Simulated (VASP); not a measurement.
HfS, 2 atoms in the cell. The typed cell holds 2 atoms: a = 3.385 Å, b = 3.385 Å, c = 3.429 Å, α = 90.00°, β = 90.00°, γ = 120.00°. The cell comes from a database or a generator and needn't be the stable form of this composition. The cell isn't the ideal one: atoms moved at random, drawn with an rms of 0.1 Å.

* Program: VASP 6.6.1
* Task: relaxation of cell and atoms
* Functional: optB86b-vdW
* Potentials or basis: VASP PAW PBE potentials, release 64 (Hf_pv, S)
* Cutoff: 600 eV
* k mesh: 9 × 9 × 8
* Occupations: tetrahedron, uncorrected, width 0.3 eV
* Spin: no spin polarisation
* Hubbard terms: Hf d U = 3.5 eV
* Optimiser: BFGSLineSearch
* Further INCAR settings: ALGO = Normal; EDIFF = 1.00e-06

Potentials or basis: VASP PAW PBE potentials, release 64 (Hf_pv, S).

Launch:

```bash
$ python run.py
```

Hardware: 1 thread of AMD EPYC 9R45 (Zen 5) (shared host).

Question: Estimate the wall time of this run.

Answer: It took 18 min on 1 thread of AMD EPYC 9R45 (Zen 5), on a shared host, peak memory 0.45 GiB. Counts: scf iterations 13, k points 325, ion steps 6.
